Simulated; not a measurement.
# What a change of settings does to a run on TiOs

The cell is COD entry 1537945, as deposited and not checked against the literature; nothing was relaxed.

First run: DFT, PBE, all-electron LAPW, scalar-relativistic.

Command: `dft run input.yaml --threads 1 --pin off --max-ram 2048MiB --backend cpu --events-out ev --progress --plain --runs-dir out` The run took about 19 s on 1 thread of a shared machine.

```yaml
crystal:
  lattice:
    - [3.08, 0.0, 0.0]
    - [0.0, 3.08, 0.0]
    - [0.0, 0.0, 3.08]
  atoms:
    - { symbol: Ti, position: [0.5, 0.5, 0.5] }
    - { symbol: Os, position: [0.0, 0.0, 0.0] }
kpoints:
  mp_grid: { grid: [13, 13, 13] }
scf:
  occupations: { method: fermi_dirac, width: 0.03 }
hamiltonian:
  xc: pbe
  pseudopotentials: { kind: all_electron, lapw: { basis_error: 0.01 } }
output:
  forces: true
  stress: true
  eigenvalues: true
```

Result: converged; pressure 3.53 GPa; no gap on the k mesh; 10 SCF iterations.

Spin–orbit coupling is left out, though it moves levels of the heavy atoms by tenths of an eV or more.

The input is then changed:

```diff
@@ -10,5 +10,5 @@
   mp_grid: { grid: [13, 13, 13] }
 scf:
-  occupations: { method: fermi_dirac, width: 0.03 }
+  occupations: { method: cold, width: 0.05 }
 hamiltonian:
   xc: pbe
```

Problem. Predict the outcome of the changed run.

Solution. It converged; energy at zero smearing 0.0 meV/atom from the first run; pressure 3.55 GPa; no gap on the k mesh; 10 SCF iterations.
